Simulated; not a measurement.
**Varying the input for NiHO2**

All trials start from this input:

```yaml
crystal:
  lattice:
    - [2.9785592401, 0.0, 0.0]
    - [-1.4892796201, 2.5795079686, 0.0]
    - [0.0, 0.0, 4.5792495831]
  atoms:
    - { symbol: Ni, position: [0.33333333, 0.66666667, 0.007101], spin: 2.0 }
    - { symbol: H, position: [0.66666667, 0.33333333, 0.443563] }
    - { symbol: O, position: [0.0, 0.0, 0.790532], spin: -1.0 }
    - { symbol: O, position: [0.66666667, 0.33333333, 0.228834] }
basis:
  ecutwfc: 420
kpoints:
  mp_grid: { grid: [6, 6, 4] }
hamiltonian:
  xc: pbe
scf:
  occupations: { method: gaussian, width: 0.1 }
  lower_state_search: "off"
output:
  forces: true
  stress: true
  eigenvalues: true
  populations: true
magnetization:
  spin_polarized: true
```

Command:

```bash
dft run input.yaml --threads 1 --pin off --max-ram 1331MiB --backend cpu --events-out ev --progress --plain --runs-dir out
```

The run converges in 18 SCF iterations on 24 irreducible k-points: pressure -5.26 GPa, largest force 0.874 eV/Å, no gap, cell moment 1.00 μB. It warns that the starting moments were lost.

The inputs are trials, many of them unsound on purpose. Their numbers show the effect of the settings and aren't properties of the material. Each trial's input is given as a difference from the reference's; energies are extrapolated to zero smearing where there is one, and pressure is positive in compression.

Trial 1:

```diff
 crystal:
   atoms:
-    - { symbol: Ni, position: [0.33333333, 0.66666667, 0.007101], spin: 2.0 }
+    - { symbol: Ni, position: [0.3333333333, 0.6666666667, 0.007101], spin: 0.88 }
-    - { symbol: O, position: [0.0, 0.0, 0.790532], spin: -1.0 }
+    - { symbol: O, position: [0.0, 0.0, 0.790532] }
 kpoints:
-  mp_grid: { grid: [6, 6, 4] }
+  mp_grid: { grid: [1, 6, 1], shift: [0, 0, 0.5] }
 scf:
-  lower_state_search: "off"
+  lower_state_search: standard
```

The run converges in 13 SCF iterations on 4 irreducible k-points: energy 341 meV per atom above the reference, pressure 0.58 GPa, largest force 1.464 eV/Å, no gap, cell moment 1.00 μB. It warns that the mesh lowers the symmetry.

Trial 2:

```diff
 crystal:
   atoms:
-    - { symbol: Ni, position: [0.33333333, 0.66666667, 0.007101], spin: 2.0 }
+    - { symbol: Ni, position: [0.3333333333, 0.6666666667, 0.007101], spin: 0.88 }
-    - { symbol: O, position: [0.0, 0.0, 0.790532], spin: -1.0 }
+    - { symbol: O, position: [0.0, 0.0, 0.790532] }
 basis:
-  ecutwfc: 420
+  ecutwfc: 300
+  precision: f64
 kpoints:
-  mp_grid: { grid: [6, 6, 4] }
+  mp_grid: { grid: [1, 4, 1], shift: [0.5, 0.5, 0] }
 hamiltonian:
+  dispersion: d3bjatm
```

The run converges in 18 SCF iterations on 1 irreducible k-point: pressure -15.23 GPa, largest force 1.088 eV/Å, gap on the sampled k-points 0.62 eV (the reference is a metal, so it comes from the sampling or the changed settings), cell moment 1.00 μB. It warns that the cutoff lies under the recommended one, 420 eV for these potentials; that the mesh lowers the symmetry.

Trial 3:

```diff
 crystal:
   atoms:
-    - { symbol: Ni, position: [0.33333333, 0.66666667, 0.007101], spin: 2.0 }
+    - { symbol: Ni, position: [0.3333333333, 0.6666666667, 0.007101], spin: 0.88 }
-    - { symbol: O, position: [0.0, 0.0, 0.790532], spin: -1.0 }
+    - { symbol: O, position: [0.0, 0.0, 0.790532] }
 kpoints:
-  mp_grid: { grid: [6, 6, 4] }
+  mp_grid: { grid: [3, 3, 2], shift: [0.95, 0.35, 0.94] }
 scf:
+  algorithm: direct_min
+  max_iter: 81
```

The run converges in 18 SCF iterations on 18 irreducible k-points: energy 5.89 meV per atom below the reference, pressure -5.37 GPa, largest force 0.899 eV/Å, no gap, cell moment 1.00 μB. It warns that the state wasn't tested for a lower one; that the mesh lowers the symmetry.

Trial 4:

```diff
 crystal:
   atoms:
-    - { symbol: Ni, position: [0.33333333, 0.66666667, 0.007101], spin: 2.0 }
+    - { symbol: Ni, position: [0.3333333333, 0.6666666667, 0.007101], spin: 0.88 }
-    - { symbol: O, position: [0.0, 0.0, 0.790532], spin: -1.0 }
+    - { symbol: O, position: [0.0, 0.0, 0.790532] }
 kpoints:
-  mp_grid: { grid: [6, 6, 4] }
+  mp_grid: { grid: [3, 3, 1] }
 hamiltonian:
-  xc: pbe
+  xc: revpbe
+relax:
+  adjacent_minimum: "off"
+  f_tol: 0.02
+  max_steps: 10
```

The relaxation ends after 4 steps and 41 SCF iterations, 5.19 meV per atom in free energy under its start, at 8.80 Å³/atom: pressure -1.04 GPa, largest force 0.013 eV/Å, no gap, cell moment 1.00 μB. It warns that the SCF threshold is loose for the stress. Forces of revPBE on these PAW sets can be off by 10 %.

Trial 5:

```diff
 crystal:
   atoms:
-    - { symbol: Ni, position: [0.33333333, 0.66666667, 0.007101], spin: 2.0 }
+    - { symbol: Ni, position: [0.3333333333, 0.6666666667, 0.007101], spin: 0.88 }
-    - { symbol: O, position: [0.0, 0.0, 0.790532], spin: -1.0 }
+    - { symbol: O, position: [0.0, 0.0, 0.790532] }
 basis:
-  ecutwfc: 420
+  ecutwfc: "21 Ry"
+  precision: f64
 hamiltonian:
+  dispersion: d3bj
 output:
+  efg: {}
```

The run converges in 17 SCF iterations on 24 irreducible k-points: pressure -10.05 GPa, largest force 1.071 eV/Å, no gap, cell moment 1.00 μB. It warns that the cutoff lies under the recommended one, 420 eV for these potentials.

Wall times with 4 atoms in the input: PBE+D3(BJ)+ATM single point, 4.7 s; revPBE relaxation, 13 s; PBE+D3(BJ) single point, 16 s; PBE single point (3 runs), 4.8 to 19 s each. They ran on one thread (processor not recorded). Each time covers all that its run computed. The program was a development build.
